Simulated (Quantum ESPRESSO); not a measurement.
# Grüneisen parameters and expansion of PbSe (Fm-3m)

Which modes of PbSe drive its thermal expansion?

What experiment has found for this phase:
- heat capacity C_P per formula unit 50 J/mol/K near room temperature (given in “The role of ionized impurity scattering on the thermoelectric performances of rock salt AgPbmSnSe2+m”, 2016, arxiv:1604.03822)

Method: DFT LDA, scalar-relativistic, plane waves, GBRV ultrasoft pseudopotentials, in Quantum ESPRESSO 7.5.

## (1) Set-up

Symmetry: Fm-3m, No. 225, cubic system. Conventional cell: a = 6.121 Å, b = 6.121 Å, c = 6.121 Å, α = 90.00°, β = 90.00°, γ = 90.00°. Nearest to Pb lie 6 Se at 3.06 Å. Se has 6 Pb at 3.06 Å nearest. Farther neighbours and most contacts between anions are not listed.

## (2) Probe on a coarse mesh

A cheap single point shows whether the cell is a metal or an insulator and how far it is from rest; that sets the k-mesh and the occupations of what follows.

Contents of probe.in:

```
&control
   calculation = 'scf'
   prefix = 'x'
   outdir = './tmp'
   pseudo_dir = './pseudo'
   tprnfor = .true.
   tstress = .true.
   verbosity = 'high'
/
&system
   ibrav = 0
   nat = 2
   ntyp = 2
   ecutwfc = 30.0
   ecutrho = 180.0
   occupations = 'smearing'
   smearing = 'gaussian'
   degauss = 0.01
/
&electrons
   conv_thr = 1.0d-07
   mixing_beta = 0.7
   electron_maxstep = 100
/
ATOMIC_SPECIES
 Pb    207.2000  Pb.upf
 Se     78.9710  Se.upf
CELL_PARAMETERS angstrom
     0.000000000    3.060650000    3.060650000
     3.060650000    0.000000000    3.060650000
     3.060650000    3.060650000    0.000000000
ATOMIC_POSITIONS crystal
 Pb     0.000000000   0.000000000   0.000000000
 Se     0.500000000   0.500000000   0.500000000
K_POINTS automatic
 6 6 6 0 0 0
```

On the command line:

```console
> OMP_NUM_THREADS=1 mpirun -n 8 pw.x -nk 8 -in probe.in > probe.out
```

The program printed:

```text
Program PWSCF v.7.5

     This program is part of the open-source Quantum ESPRESSO suite
     for quantum simulation of materials; please cite
         "P. Giannozzi et al., J. Phys.:Condens. Matter 21 395502 (2009);
         "P. Giannozzi et al., J. Phys.:Condens. Matter 29 465901 (2017);
         "P. Giannozzi et al., J. Chem. Phys. 152 154105 (2020);
     in publications or presentations arising from this work. More details at

     Message from routine setup:
     using ibrav=0 with symmetry is DISCOURAGED, use correct ibrav instead

     G-vector sticks info
     --------------------
     sticks:   dense  smooth     PW     G-vecs:    dense   smooth      PW
     Sum         835     559    169                15665     8609    1471

     Using Slab Decomposition

     bravais-lattice index     =            0
     lattice parameter (alat)  =       8.1795  a.u.
     unit-cell volume          =     386.9614 (a.u.)^3
     number of atoms/cell      =            2
     number of atomic types    =            2
     number of electrons       =        20.00
     number of Kohn-Sham states=           14
     kinetic-energy cutoff     =      30.0000  Ry
     charge density cutoff     =     180.0000  Ry
     scf convergence threshold =      1.0E-07
     mixing beta               =       0.7000
     number of iterations used =            8  plain     mixing
     Exchange-correlation= SLA  PZ   NOGX NOGC
                           (   1   1   0   0   0   0   0)

     celldm(1)=   8.179515  celldm(2)=   0.000000  celldm(3)=   0.000000
     celldm(4)=   0.000000  celldm(5)=   0.000000  celldm(6)=   0.000000

     crystal axes: (cart. coord. in units of alat)
               a(1) = (   0.000000   0.707107   0.707107 )
               a(2) = (   0.707107   0.000000   0.707107 )
               a(3) = (   0.707107   0.707107   0.000000 )

     reciprocal axes: (cart. coord. in units 2 pi/alat)
               b(1) = ( -0.707107  0.707107  0.707107 )
               b(2) = (  0.707107 -0.707107  0.707107 )
               b(3) = (  0.707107  0.707107 -0.707107 )

     PseudoPot. # 1 for Pb read from file:
     ./pseudo/Pb.upf
     Pseudo is Ultrasoft + core correction, Zval = 14.0
     Using radial grid of  899 points,  6 beta functions with:
                l(1) =   0
                l(2) =   0
                l(3) =   1
                l(4) =   1
                l(5) =   2
                l(6) =   2
     Q(r) pseudized with  6 coefficients,  rinner =    1.000   1.000   1.000
                                                       1.000   1.000

     PseudoPot. # 2 for Se read from file:
     ./pseudo/Se.upf
     Pseudo is Ultrasoft + core correction, Zval =  6.0
     Using radial grid of  877 points,  6 beta functions with:
                l(1) =   0
                l(2) =   0
                l(3) =   1
                l(4) =   1
                l(5) =   2
                l(6) =   2
     Q(r) pseudized with  8 coefficients,  rinner =    1.300   1.300   1.300
                                                       1.300   1.300

     atomic species   valence    mass     pseudopotential
     Pb               14.00   207.20000     Pb( 1.00)
     Se                6.00    78.97100     Se( 1.00)

     48 Sym. Ops., with inversion, found

                                    s                        frac. trans.

      isym =  1     identity

 cryst.   s( 1) = (     1          0          0      )
                  (     0          1          0      )
                  (     0          0          1      )

 cart.    s( 1) = (  1.0000000 -0.0000000  0.0000000 )
                  ( -0.0000000  1.0000000  0.0000000 )
                  ( -0.0000000  0.0000000  1.0000000 )

      isym =  2     180 deg rotation - cart. axis [0,0,1]

 cryst.   s( 2) = (     0          1         -1      )
                  (     1          0         -1      )
                  (     0          0         -1      )

 cart.    s( 2) = ( -1.0000000  0.0000000  0.0000000 )
                  (  0.0000000 -1.0000000  0.0000000 )
                  (  0.0000000 -0.0000000  1.0000000 )

      isym =  3     180 deg rotation - cart. axis [0,1,0]

 cryst.   s( 3) = (     0         -1          1      )
                  (     0         -1          0      )
                  (     1         -1          0      )

 cart.    s( 3) = ( -1.0000000 -0.0000000 -0.0000000 )
                  (  0.0000000  1.0000000 -0.0000000 )
                  (  0.0000000  0.0000000 -1.0000000 )

      isym =  4     180 deg rotation - cart. axis [1,0,0]

 cryst.   s( 4) = (    -1          0          0      )
                  (    -1          0          1      )
                  (    -1          1          0      )

 cart.    s( 4) = (  1.0000000  0.0000000 -0.0000000 )
                  ( -0.0000000 -1.0000000 -0.0000000 )
                  ( -0.0000000 -0.0000000 -1.0000000 )

      isym =  5     180 deg rotation - cart. axis [1,1,0]

 cryst.   s( 5) = (    -1          0          1      )
[...]
cart.    s( 5) = ( -0.0000000  1.0000000 -0.0000000 )
[...]
isym =  6     180 deg rotation - cart. axis [1,-1,0]

 cryst.   s( 6) = (     0         -1          0      )
[...]
cart.    s( 6) = (  0.0000000 -1.0000000 -0.0000000 )
[...]
isym =  7      90 deg rotation - cart. axis [0,0,-1]

 cryst.   s( 7) = (     0          1          0      )
[...]
cart.    s( 7) = (  0.0000000  1.0000000  0.0000000 )
[...]
isym =  8      90 deg rotation - cart. axis [0,0,1]

 cryst.   s( 8) = (     1          0         -1      )
[...]
cart.    s( 8) = ( -0.0000000 -1.0000000  0.0000000 )
[...]
isym =  9     180 deg rotation - cart. axis [1,0,1]

 cryst.   s( 9) = (    -1          1          0      )
[...]
cart.    s( 9) = (  0.0000000  0.0000000  1.0000000 )
[...]
isym = 10     180 deg rotation - cart. axis [-1,0,1]

 cryst.   s(10) = (     0          0         -1      )
[...]
cart.    s(10) = ( -0.0000000  0.0000000 -1.0000000 )
[...]
isym = 11      90 deg rotation - cart. axis [0,1,0]

 cryst.   s(11) = (     0          0          1      )
[...]
cart.    s(11) = ( -0.0000000 -0.0000000  1.0000000 )
[...]
isym = 12      90 deg rotation - cart. axis [0,-1,0]

 cryst.   s(12) = (     1         -1          0      )
[...]
5.5966   7.0147   9.7420  12.3100  12.3100  12.9894

     occupation numbers
     1.0000   1.0000   1.0000   1.0000   1.0000   1.0000   1.0000   1.0000
     1.0000   1.0000   0.0000   0.0000   0.0000   0.0000

          k = 0.3536 0.1179-0.1179 (  1079 PWs)   bands (ev):

    -8.9268  -8.8875  -8.8862  -8.8631  -8.8562  -5.0904  -0.0227   5.4578
     5.4818   6.4590   9.7448  11.4176  11.6349  13.3154

     occupation numbers
     1.0000   1.0000   1.0000   1.0000   1.0000   1.0000   1.0000   1.0000
     1.0000   1.0000   0.0000   0.0000   0.0000   0.0000

          k =-0.2357-0.4714 0.4714 (  1079 PWs)   bands (ev):

    -8.9341  -8.8975  -8.8787  -8.8586  -8.8481  -4.6439  -0.7815   5.0558
     5.7444   6.3873   9.5781  10.5166  11.2196  14.7483

     occupation numbers
     1.0000   1.0000   1.0000   1.0000   1.0000   1.0000   1.0000   1.0000
     1.0000   1.0000   0.0000   0.0000   0.0000   0.0000

          k =-0.1179-0.3536 0.3536 (  1072 PWs)   bands (ev):

    -8.9208  -8.9024  -8.8759  -8.8583  -8.8570  -4.7646  -0.6555   4.7409
     6.2899   7.1390   8.8990   9.8063  11.7170  15.3762

     occupation numbers
     1.0000   1.0000   1.0000   1.0000   1.0000   1.0000   1.0000   1.0000
     1.0000   1.0000   0.0000   0.0000   0.0000   0.0000

          k = 0.0000-0.2357 0.2357 (  1073 PWs)   bands (ev):

[...]
occupation numbers
[...]
k = 0.4714 0.0000-0.0000 (  1058 PWs)   bands (ev):

[...]
occupation numbers
[...]
k =-0.1179-0.5893 0.5893 (  1074 PWs)   bands (ev):

[...]
occupation numbers
[...]
k =-0.0000-0.4714 0.4714 (  1073 PWs)   bands (ev):

[...]
occupation numbers
[...]
k =-0.7071 0.0000 0.0000 (  1090 PWs)   bands (ev):

    -9.0181  -8.9028  -8.8653  -8.8379  -8.8379  -4.3546   0.3296   2.8336
[...]
occupation numbers
     1.0000   1.0000   1.0000   1.0000   1.0000   1.0000   1.0000   1.0000
[...]
k =-0.2357-0.4714 0.7071 (  1072 PWs)   bands (ev):

    -8.9525  -8.8875  -8.8843  -8.8556  -8.8504  -4.6765  -0.3425   4.3850
[...]
occupation numbers
     1.0000   1.0000   1.0000   1.0000   1.0000   1.0000   1.0000   1.0000
     1.0000   1.0000   0.0000   0.0000   0.0000   0.0000

          k =-0.1179-0.3536 0.5893 (  1084 PWs)   bands (ev):

    -8.9621  -8.8911  -8.8711  -8.8674  -8.8437  -4.4313  -0.5340   4.0493
     4.2597   7.0287   9.3661  12.0517  12.4344  15.3164

     occupation numbers
     1.0000   1.0000   1.0000   1.0000   1.0000   1.0000   1.0000   1.0000
     1.0000   1.0000   0.0000   0.0000   0.0000   0.0000

          k =-0.7071 0.2357 0.0000 (  1080 PWs)   bands (ev):

    -8.9912  -8.8872  -8.8789  -8.8548  -8.8378  -4.3328  -0.1555   3.1934
     4.0548   6.2015  10.6986  12.1559  13.2410  14.2966

     occupation numbers
     1.0000   1.0000   1.0000   1.0000   1.0000   1.0000   1.0000   1.0000
     1.0000   1.0000   0.0000   0.0000   0.0000   0.0000

     the Fermi energy is     7.9069 ev

!    total energy              =    -207.29333157 Ry
     estimated scf accuracy    <       0.00000001 Ry
     smearing contrib. (-TS)   =      -0.00012951 Ry
     internal energy E=F+TS    =    -207.29320206 Ry

     The total energy is F=E-TS. E is the sum of the following terms:
     one-electron contribution =     -39.78464754 Ry
     hartree contribution      =      32.65952865 Ry
     xc contribution           =     -92.38727946 Ry
     ewald contribution        =    -107.78080371 Ry

     convergence has been achieved in   7 iterations

     negative rho (up, down):  1.745E-02 0.000E+00

     Forces acting on atoms (cartesian axes, Ry/au):

     atom    1 type  1   force =     0.00000000   -0.00000000   -0.00000000
     atom    2 type  2   force =     0.00000000    0.00000000   -0.00000000
     The non-local contrib.  to forces
     atom    1 type  1   force =    -0.00000000   -0.00000000    0.00000000
     atom    2 type  2   force =    -0.00000000   -0.00000000    0.00000000
     The ionic contribution  to forces
     atom    1 type  1   force =    -0.00000000   -0.00000000   -0.00000000
     atom    2 type  2   force =    -0.00000000    0.00000000   -0.00000000
     The local contribution  to forces
     atom    1 type  1   force =     0.00000000    0.00000000    0.00000000
     atom    2 type  2   force =     0.00000000   -0.00000000    0.00000000
     The core correction contribution to forces
     atom    1 type  1   force =     0.00000000    0.00000000   -0.00000000
     atom    2 type  2   force =     0.00000000    0.00000000    0.00000000
     The Hubbard contrib.    to forces
     atom    1 type  1   force =     0.00000000    0.00000000    0.00000000
     atom    2 type  2   force =     0.00000000    0.00000000    0.00000000
     The SCF correction term to forces
     atom    1 type  1   force =     0.00000000   -0.00000000    0.00000000
     atom    2 type  2   force =     0.00000000   -0.00000000   -0.00000000

     Total force =     0.000000     Total SCF correction =     0.000000

     Computing stress (Cartesian axis) and pressure

     negative rho (up, down):  1.745E-02 0.000E+00
          total   stress  (Ry/bohr**3)                   (kbar)     P=      -23.39
  -0.00015903  -0.00000000  -0.00000000          -23.39       -0.00       -0.00
   0.00000000  -0.00015903   0.00000000            0.00      -23.39        0.00
  -0.00000000   0.00000000  -0.00015903           -0.00        0.00      -23.39

     kinetic stress (kbar)   8147.56      0.00      0.00
                               -0.00   8147.56      0.00
                                0.00      0.00   8147.56

     local   stress (kbar)   -221.76     -0.00      0.00
                               -0.00   -221.76     -0.00
                                0.00     -0.00   -221.76

     nonloc. stress (kbar)   5795.63     -0.00     -0.00
                               -0.00   5795.63     -0.00
                               -0.00     -0.00   5795.63

     hartree stress (kbar)   4138.55      0.00      0.00
                                0.00   4138.55      0.00
                                0.00      0.00   4138.55

     exc-cor stress (kbar)  23567.23      0.00      0.00
                                0.00  23567.23      0.00
                                0.00      0.00  23567.23

     corecor stress (kbar) -27792.83     -0.00     -0.00
                               -0.00 -27792.83     -0.00
                               -0.00     -0.00 -27792.83

     ewald   stress (kbar) -13657.78     -0.00      0.00
                               -0.00 -13657.78      0.00
                                0.00      0.00 -13657.78

     hubbard stress (kbar)      0.00      0.00      0.00
                                0.00      0.00      0.00
                                0.00      0.00      0.00

     DFT-D   stress (kbar)      0.00      0.00      0.00
[...]
XDM     stress (kbar)      0.00      0.00      0.00
[...]
dft-nl  stress (kbar)      0.00      0.00      0.00
                                0.00      0.00      0.00
                                0.00      0.00      0.00

     TS-vdW  stress (kbar)      0.00      0.00      0.00
                                0.00      0.00      0.00
                                0.00      0.00      0.00

     MDB     stress (kbar)      0.00      0.00      0.00
                                0.00      0.00      0.00
                                0.00      0.00      0.00

     3D-RISM stress (kbar)      0.00      0.00      0.00
                                0.00      0.00      0.00
                                0.00      0.00      0.00

     Writing all to output data dir ./tmp/x.save/ :
     XML data file, charge density, pseudopotentials, collected wavefunctions

   JOB DONE.
```

Run time: 1.6 s. Hardware: 8 MPI ranks of Arm Neoverse V2, shared host; 12 s of CPU time.

This step gave:

| Quantity | Value |
| --- | --- |
| volume per atom | 28.67 Å³ |
| pressure | -2.339 GPa |
| gap on the k-mesh | 0.1882 eV |

The start is under -2.3 GPa at this level and looks like an insulator or semiconductor on this mesh.

(Part 1 of 7 ends here.)

[Logs are printed without paths, hosts, clocks, repeated set-up lines and the standing remarks that a program may print on its own settings, such as how far it seeks lower states.]

[Hosts, paths, dates, database ids (printed as entryN), source tags and the programs' standing remarks are cut or masked in the printed files.]

[A step with changed settings may run another functional than the one named; its input shows which.]

[Of the runs on displaced cells, only some may be shown.]
